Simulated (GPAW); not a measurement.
Write an ASE script for GPAW 26.7.0 that does the following.

```
Task                : band structure
Functional          : revPBE
Potentials or basis : the program's PAW data sets (release 1.2.1) made for this functional
Cutoff              : 800 eV
Basis               : pw
k mesh              : 8 × 8 × 5
Occupations         : fermi-dirac, width 0.05 eV
Spin                : collinear spin, ferromagnetic start
Starting moments    : [1.0, 0.0, 0.0] μB
Maxiter             : 150
Band path           : GMKGALHA,LM,KH
Band points         : 60
```

The structure of NiO2 lies in NiO2.xyz:

```xyz
3
Lattice="2.7987818650 0.0000000000 0.0000000000 -1.3993909325 2.4238161948 0.0000000000 0.0000000000 0.0000000000 4.6182730000" Properties=species:S:1:pos:R:3 pbc="T T T"
Ni     0.0000000000      0.0000000000      2.3091365000
O     -0.0000000001      1.6158774633      1.3575921494
O      1.3993909326      0.8079387315      3.2606808506
```

The cell comes from a database or a generator and needn't be the stable form of this composition.

These files were run (other wordings do the same):

run.py

```python
from ase.dft.bandgap import bandgap
from ase.io import read, write
from ase.units import Bohr, GPa
from gpaw import GPAW, PW
from gpaw.elf import elf_from_dft_calculation

atoms = read('NiO2.xyz')
atoms.set_initial_magnetic_moments([1.0, 0.0, 0.0])

calc = GPAW(mode=PW(800),
            xc='revPBE',
            kpts={'size': (8, 8, 5), 'gamma': True},
            occupations={'name': 'fermi-dirac', 'width': 0.05},
            nbands=26,
            convergence={'density': 1e-05, 'energy': 1e-05},
            maxiter=150,
            txt='gpaw.txt')
atoms.calc = calc
energy = atoms.get_potential_energy()
forces = atoms.get_forces()
stress = atoms.get_stress()
calc.write('gs.gpw')
write('result.traj', atoms)
print(f'Energy: {energy:.6f} eV')
print('Forces (eV/A):')
print(forces.round(4))
print('Stress (GPa):', (stress / GPa).round(3))
print('Moments:', calc.get_magnetic_moments().round(3))
print('Fermi level:', round(calc.get_fermi_level(), 4), 'eV')
print(f'Gap: {bandgap(calc)[0]:.4f} eV, direct: {bandgap(calc, direct=True)[0]:.4f} eV')

# fields on the real-space grid
write('density.cube', atoms, data=calc.get_pseudo_density() * Bohr**3)
write('potential.cube', atoms, data=calc.get_electrostatic_potential())
write('spin.cube', atoms, data=(calc.get_pseudo_density(spin=0) - calc.get_pseudo_density(spin=1)) * Bohr**3)
write('elf.cube', atoms, data=elf_from_dft_calculation(calc).data)

path = atoms.cell.bandpath('GMKGALHA,LM,KH', npoints=60, eps=1e-4)
bs_calc = calc.fixed_density(kpts=path, symmetry='off', nbands=38,
                             convergence={'bands': 'CBM+6.0', 'eigenstates': 1e-6}, txt='bands.txt')
bs = bs_calc.band_structure()
bs.write('bs.json')
print(f'Gap on the path: {bandgap(bs_calc)[0]:.4f} eV')
```

Potentials or basis: the program's PAW data sets (release 1.2.1) made for this functional, pw.

The run is started by

```bash
$ OMP_NUM_THREADS=1 python run.py
```

It gave:

| Item | Value |
| --- | --- |
| Pressure | 11.5 GPa |
| Largest force | 0.498 eV/Å |
| Band gap on the k mesh | 1.08 eV, indirect (least direct gap 1.31 eV) |
| Band gap along the path | 1.17 eV, indirect (least direct gap 1.46 eV) |
| Net moment | 0.00 μB per cell |

Caveat: the stock nickel data set gives pressures a few GPa off other programs; the run has no moments, though such compounds are often magnetic; a magnetic state may lie lower.

Run time: 100 s on 1 thread of Arm Neoverse V2, with other jobs on the host, peak memory 0.39 GiB.
